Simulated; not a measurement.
Runs of the program on InBi. It takes space group P4/nmm (No. 129, tetragonal). The conventional cell has a = 4.959 Å, b = 4.959 Å, c = 4.840 Å, α = 90.00°, β = 90.00°, γ = 90.00°. Around Bi (site symmetry 4mm) lie 4 In at 3.12 Å. In (site symmetry -4m2) is surrounded by 4 Bi at 3.12 Å and 4 In at 3.51 Å.

```tsv
task	level	spin	cell	k mesh	smearing	points for each segment of the path	gap on the mesh (eV)	pressure (GPa)	relaxed volume (Å³/atom)	largest force (eV/Å)
relaxation of cell and atoms	PBEsol	off	relaxed	6 × 6 × 6	fermi-dirac 0.05 eV	-	-	0.0	29.17	-
band structure	LDA	SOC, no magnetisation	as given	5 × 5 × 5	fermi-dirac 0.05 eV	14	none	-1.4	-	0.07
band structure	LDA	off	as given	6 × 6 × 6	fermi-dirac 0.05 eV	14	none	-2.3	-	0.11
band structure	PBEsol	off	as given	6 × 6 × 6	fermi-dirac 0.05 eV	14	none	-0.8	-	(c)
band structure	PBE	SOC, no magnetisation	as given	5 × 5 × 5	fermi-dirac 0.05 eV	14	none	(b)	-	0.15
single point	PBE	off	as given	6 × 6 × 6	gaussian 0.011 eV	-	none	(a)	-	0.10
relaxation of cell and atoms	PBE	off	relaxed	6 × 6 × 6	fermi-dirac 0.05 eV	-	-	0.0	31.13	0.01
band structure	PBE	off	as given	6 × 6 × 6	fermi-dirac 0.05 eV	14	none	2.0	-	(d)
```

Alike in all rows: potentials or basis built-in PAW; cutoff (eV) 420.

Problem. Estimate the missing entries.

Solution. (a) 1.9; (b) 2.8; (c) 0.02; (d) 0.12.

Caveats: spin-orbit coupling is left out, which moves the levels of the heavy elements (some runs); the PAW data sets come from PBE, with cores solved anew for the run's functional, which leaves a small shift of forces and pressure (some runs); the plane-wave basis is chosen anew once the cell has moved, so the energies of steps on either side of that aren't comparable (some runs).

A k mesh can miss the band edges, and rows without SOC leave out spin-orbit coupling on Bi, In.

A gap of «none» marks a metal or a gap under the smearing width.

Time and hardware: 8 timed runs behind this (inputs of 4 atoms) took 1.2 to 40 s of wall time each (median 4 s), on 2 threads of AMD EPYC 9R45 (Zen 5). For example: PBE single point, 1.2 s; LDA band structure, 3.3 s; PBEsol band structure, 3.5 s; PBEsol cell relaxation, 4.5 s; PBE band structure with spin-orbit coupling, 40 s; LDA band structure with spin-orbit coupling, 40 s. This isn't a like-for-like benchmark. The hosts were shared with other jobs. The program was a development build.
